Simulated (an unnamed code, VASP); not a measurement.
This is a calculation of MoSe2 for VASP 6.6.1.

INCAR

```
SYSTEM = MoSe2
ALGO = Normal
EDIFF = 1E-7
ENCUT = 520
GGA = PS
ISIF = 2
ISMEAR = -1
KPAR = 2
LASPH = .True.
LCHARG = .False.
LREAL = .False.
LWAVE = .False.
NBANDS = 35
NELM = 80
PREC = Accurate
SIGMA = 0.05
```

The input KPOINTS:

```
k-points
0
Gamma
  9 9 2
  0 0 0
```

The input POSCAR:

```
MoSe2
1.0
    3.2208791255      0.0000000000      0.0000000000
   -1.6104395627      2.7893631451      0.0000000000
    0.0000000000      0.0000000000     12.6366608024
Mo Se
2 4
Direct
    0.6666666667      0.3333333333      0.7500000000
    0.3333333333      0.6666666667      0.2500000000
    0.6666666667      0.3333333333      0.3750000000
    0.3333333333      0.6666666667      0.8750000000
    0.6666666667      0.3333333333      0.1250000000
    0.3333333333      0.6666666667      0.6250000000
```

Potentials or basis: VASP PAW PBE potentials, release 64 (Mo_sv, Se).

The run is started by

```sh
$ cat potpaw_PBE.64/Mo_sv/POTCAR potpaw_PBE.64/Se/POTCAR > POTCAR
$ mpirun -np 2 vasp_std > vasp.out
```

Q: Translate it to the unnamed code. Potentials there: unnamed-code PAW.

A: As run (the cutoff follows the program's own potentials):

The input input.yaml:

```yaml
crystal:
  lattice:
    - [3.2208791255, 0.0, 0.0]
    - [-1.6104395627, 2.7893631451, 0.0]
    - [0.0, 0.0, 12.6366608024]
  atoms:
    - { symbol: Mo, position: [0.6666666667, 0.3333333333, 0.75] }
    - { symbol: Mo, position: [0.3333333333, 0.6666666667, 0.25] }
    - { symbol: Se, position: [0.6666666667, 0.3333333333, 0.375] }
    - { symbol: Se, position: [0.3333333333, 0.6666666667, 0.875] }
    - { symbol: Se, position: [0.6666666667, 0.3333333333, 0.125] }
    - { symbol: Se, position: [0.3333333333, 0.6666666667, 0.625] }
hamiltonian:
  xc: pbesol
  pseudopotentials: { kind: paw }
kpoints:
  mp_grid: { grid: [9, 9, 2] }
scf:
  occupations: { method: fermi_dirac, width: 0.05 }
output:
  forces: true
  stress: true
  eigenvalues: true
```

Potentials or basis: unnamed-code PAW.

Launch:

```sh
$ dft run input.yaml --threads 1 --pin off --max-ram 3584MiB --backend cpu --events-out ev --progress --plain --runs-dir out
```

Both were run:

|  | VASP | unnamed code | unnamed code less VASP |
| --- | --- | --- | --- |
| gap on the k mesh at the Fermi level (eV) | 0.86 | 0.87 | +0.011 |
| least direct gap on the mesh (eV) | 1.49 | 1.49 | +0.001 |
| pressure (GPa) | 13.7 | 13.3 | -0.48 |
| largest component of the traceless stress (GPa) | 5.22 | 5.12 | -0.101 |
| rms of the force components (eV/Å) | 0.956 | 0.925 | -0.0305 |

Atom by atom the forces differ by 0.031 eV/Å (rms over components). With one functional, cell and mesh, what is left measures potentials, basis and numerics. The two sets of potentials don't hold the same shells in valence.

Caveats: the cell's inner coordinates are idealised or old, which leaves forces on the atoms; this functional lacks dispersion, which binds the layers, so the pressure and a relaxed spacing across them are unreliable; the PAW data sets were made with another functional, which shifts forces and pressure a little (VASP); an odd mesh through Γ misses points on the zone boundary, where band edges often lie (VASP); odd divisions of the mesh miss points on the zone boundary, where band edges often lie, so the gap on the mesh can be too wide (unnamed code); the PAW data sets come from PBE, with cores solved anew for the run's functional, which leaves a small shift of forces and pressure (unnamed code).

Cost of the runs:

|  | VASP | unnamed code |
| --- | --- | --- |
| wall time | not given | 7.4 s |
| run on | 2 cores (one MPI rank each) | 1 thread |
| processor | Intel Xeon Platinum 8375C (Ice Lake) | Intel Xeon at 2.3 GHz |
| launch command | `mpirun -np 2 vasp_std > vasp.out` | `dft run input.yaml --threads 1 --pin off --max-ram 3584MiB --backend cpu --events-out ev --progress --plain --runs-dir out` |

Each run was timed once on a host shared with other jobs, which can slow it. A run may also have computed things that aren't shown. The unnamed code was a development build.
